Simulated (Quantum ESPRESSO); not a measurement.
**CSO under changes of volume**

One of the cells (26.051 Å³/atom); the others are scaled copies at fixed shape and fractional positions:

```
S O C
1.0
     2.60072   -3.62786    0.00000
     2.60072    3.62786    0.00000
    -0.93099    0.00000    4.14162
S O C
1 1 1
Direct
  0.31168 0.31168 0.99850
  0.78374 0.78374 0.43643
  0.58039 0.58039 0.24835
```

The cell comes from a database or a generator and needn't be the stable form of this composition.

```yaml
Program: Quantum ESPRESSO 7.5
Functional: PBEsol
Potentials_or_basis: GBRV 1.5 PBEsol
Cutoff: 612 eV
Density_cutoff: 4898 eV
k_mesh: 7 × 7 × 7
Occupations: fermi-dirac, width 0.05 eV
Spin: no spin polarisation
```

| volume (Å³/atom) | energy over the lowest point (meV/atom) | pressure (GPa) | gap on the mesh (eV) | largest force (eV/Å) |
| --- | --- | --- | --- | --- |
| 24.488 | 15.77 | 3.8 | 5.05 | 2.030 |
| 25.009 | ? | ? | ? | ? |
| 25.530 | 0.65 | 0.8 | 4.95 | 0.605 |
| 26.051 | 0.00 | -0.5 | 4.91 | 0.669 |
| 26.572 | 3.37 | -1.7 | 4.86 | 1.389 |
| 27.093 | 10.38 | -2.7 | 4.81 | 2.104 |
| 27.614 | 20.70 | -3.7 | 4.76 | 2.771 |

Task: What does the run at 25.009 Å³/atom give?

Result: Energy over the lowest point 5.76 meV/atom; pressure 2.2 GPa; gap on the mesh 5.00 eV; largest force 1.203 eV/Å.

Worked out: A Birch-Murnaghan fit of order 3 (a polynomial in V^(-2/3)) to the other rows has its minimum at 25.87 Å³/atom with B0 = V·E''(V) = 64 GPa and B' = 3.9 at fixed shape and positions, which overstates the stiffness. It gives 5.75 meV/atom at 25.009 Å³/atom, against the run's 5.76, and -dE/dV = 2.3 GPa, against 2.2. A straight line through the other rows of the gap, of slope -2.4 eV per unit of ln V, gives 5.00 eV, against the run's 5.00.

Energies are extrapolated to zero smearing.

Caveats: an odd mesh through Γ misses points on the zone boundary, where band edges often lie; forces of over 1 eV/Å show positions far from the minimum, so gaps and moduli don't describe the material at rest (some runs).

Time and hardware: 7 timed runs behind this (PBEsol single point; inputs of 3 atoms) took 32 to 39 s of wall time each (median 38 s), on 2 MPI ranks of Arm Neoverse V1. Launch command: `OMP_NUM_THREADS=1 mpirun -n 2 pw.x -nk 2 -in pw.in > pw.out`. The hosts were shared, so the times are rough.
